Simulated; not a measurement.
**HgIBr under changes of volume**

One of the cells (39.554 Å³/atom); the others are scaled copies at fixed shape and fractional positions:

```
Hg I Br
1.0
     2.51802   -3.56305    0.00000
     2.51802    3.56305    0.00000
     0.00000    0.00000   13.22608
Hg I Br
2 2 2
Direct
  0.82972 0.17028 0.99878
  0.17028 0.82972 0.49878
  0.89450 0.10550 0.36604
  0.10550 0.89450 0.86604
  0.56817 0.43183 0.12318
  0.43183 0.56817 0.62318
```

The cell comes from a database or a generator and needn't be the stable form of this composition.

```yaml
Program: an electronic-structure code
Functional: PBE
Potentials_or_basis: built-in PAW
Cutoff: "420 eV (not typed: the program's choice for these potentials)"
k_mesh: 7 × 7 × 2
Occupations: fermi-dirac, width 0.05 eV
Spin: no spin polarisation
```

```csv
volume (Å³/atom),energy over the lowest point (meV/atom),pressure (GPa),gap on the mesh (eV),largest force (eV/Å)
37.181,30.05,2.9,2.45,0.684
37.972,17.55,2.1,2.38,0.479
38.763,?,?,?,?
39.554,3.03,0.8,2.26,0.119
40.345,0.25,0.3,2.21,0.079
41.136,0.00,-0.2,2.15,0.217
41.927,2.01,-0.6,2.10,0.350
```

What does the run at 38.763 Å³/atom give?

Energy over the lowest point 8.68 meV/atom; pressure 1.5 GPa; gap on the mesh 2.32 eV; largest force 0.291 eV/Å.

Worked out: A Birch-Murnaghan fit of order 3 (a polynomial in V^(-2/3)) to the other rows has its minimum at 40.82 Å³/atom with B0 = V·E''(V) = 25 GPa and B' = 5.1 at fixed shape and positions, which overstates the stiffness. It gives 8.68 meV/atom at 38.763 Å³/atom, against the run's 8.68, and -dE/dV = 1.5 GPa, against 1.5. A straight line through the other rows of the gap, of slope -2.9 eV per unit of ln V, gives 2.32 eV, against the run's 2.32.

Energies are extrapolated to zero smearing.

Caveats: odd divisions of the mesh miss points on the zone boundary, where band edges often lie, so the gap on the mesh can be too wide; spin-orbit coupling is left out, which moves the levels of the heavy elements; this functional lacks dispersion, which binds the layers, so the pressure and a relaxed spacing across them are unreliable.

A mesh can miss the band edges.

Time and hardware: 7 timed runs behind this (PBE single point; inputs of 6 atoms) needed 12 to 19 s of wall time each (median 12 s), on 2 threads of Arm Neoverse V2. Launch command: `dft run input.yaml --threads 2 --pin off --max-ram 5120MiB --backend cpu --events-out ev --progress --plain --runs-dir out`. The hosts were shared, so the times are rough. The program was a development build.
